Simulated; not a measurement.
**GaF3: where the heat goes in a short trajectory**

Theory: DFT PBEsol, scalar-relativistic, plane waves, PAW. Cutoff 420 eV, shifted (0.5, 0.5, 0.5 steps) 2×2×2 k-points, Fermi–Dirac smearing of 0.16 eV. The mesh is coarse. No spin polarisation.

16 atoms start on the lattice sites below (V = 199.7 Å³, 1.06 times the source cell's; static pressure -4.91 GPa, largest force component 0.18 eV/Å) with velocities drawn for 1800 K; Langevin thermostat aiming at the same temperature, at which the real crystal may have melted, fixed cell, 74 steps of 1 fs.

```
CELL_PARAMETERS angstrom
-2.55515 -4.42565 0.00000
-2.55515 1.47522 4.41492
-5.11030 2.95043 -4.41492
ATOMIC_POSITIONS crystal
Ga 0.50000 0.50000 0.00000
Ga 0.00000 0.00000 0.50000
Ga 0.50000 0.50000 0.50000
Ga 0.00000 0.00000 0.00000
F 0.60755 0.50000 0.75000
F 0.10755 0.00000 0.25000
F 0.19622 0.69623 0.94622
F 0.69622 0.19623 0.44622
F 0.69622 0.80377 0.05378
F 0.19622 0.30377 0.55378
F 0.39245 0.50000 0.25000
F 0.89245 0.00000 0.75000
F 0.80378 0.30377 0.05378
F 0.30378 0.80377 0.55378
F 0.30378 0.19622 0.94622
F 0.80378 0.69622 0.44622
```

| t (fs) | T (K) | kinetic energy (meV/atom) | potential energy over the first frame (meV/atom) | P with the kinetic part (GPa) |
| --- | --- | --- | --- | --- |
| 0.0 | 1688 | 218.1 | 0.0 | -3.04 |
| 5.0 | 1562 | 202.0 | 23.9 | -2.90 |
| 10.0 | 1281 | 165.6 | 73.3 | -1.80 |
| 15.0 | 692 | 89.5 | 114.6 | -1.59 |
| 20.0 | 1266 | 163.7 | 120.1 | -0.76 |
| 25.0 | 1437 | 185.8 | 135.2 | 0.28 |
| 30.0 | 1422 | 183.8 | 138.5 | 0.15 |
| 35.0 | 1638 | 211.8 | 119.2 | -0.12 |
| 40.0 | 2005 | 259.2 | 108.2 | 0.94 |
| 45.0 | 1553 | 200.7 | 106.2 | 1.33 |
| 50.0 | 1197 | 154.7 | 116.3 | 1.80 |
| 55.0 | 1652 | 213.5 | 124.2 | 2.40 |
| 60.0 | 1391 | 179.8 | 122.7 | 1.48 |
| 65.0 | 1580 | 204.2 | 126.5 | 0.34 |
| 70.0 | 1494 | 193.1 | 141.9 | -0.56 |

T counts 3N degrees of freedom. Means over every step of the second half, not only the rows shown: T = 1563 K, kinetic energy 202.0 meV/atom, potential energy 123.7 meV/atom, P = 1.03 GPa.

Q: Does the potential energy follow equipartition for harmonic vibrations?

A: In a harmonic crystal each vibration holds as much potential as kinetic energy on average; T is counted on all 3N degrees of freedom here, and the thermostat also drives the centre of mass, which has no potential energy, so the share is (N − 1)/N of the kinetic energy, 189.4 meV/atom. The run has 123.7, a ratio of 0.65. The deficit can mean that slow modes haven't yet taken up their share, that the thermostat is still feeding kinetic energy, or that the atoms found a lower arrangement than the start. So short a run gives a rough mean.

Q: Split the rise of pressure into the kinetic part and the rest. Can a thermal Grüneisen parameter be estimated?

A: The program counts the kinetic part as N k_B T/V = 1.73 GPa. The pressure lies 5.94 GPa over the static one in all, so the forces add 4.21 GPa. The potential energy lies far under its harmonic share, so slow or unstable modes may dominate and no γ is drawn.

Wall-clock times with 16 atoms in the input: PBEsol single point, 2.2 s; PBEsol dynamics run, 2.7 min. They ran on 4 threads (processor not recorded). Launch command: `dft run input.yaml --threads 4 --pin off --max-ram 5120MiB --backend cpu --events-out ev --progress --plain --runs-dir out`. The times give a sense of scale, and aren't a controlled comparison. The program was a development build.
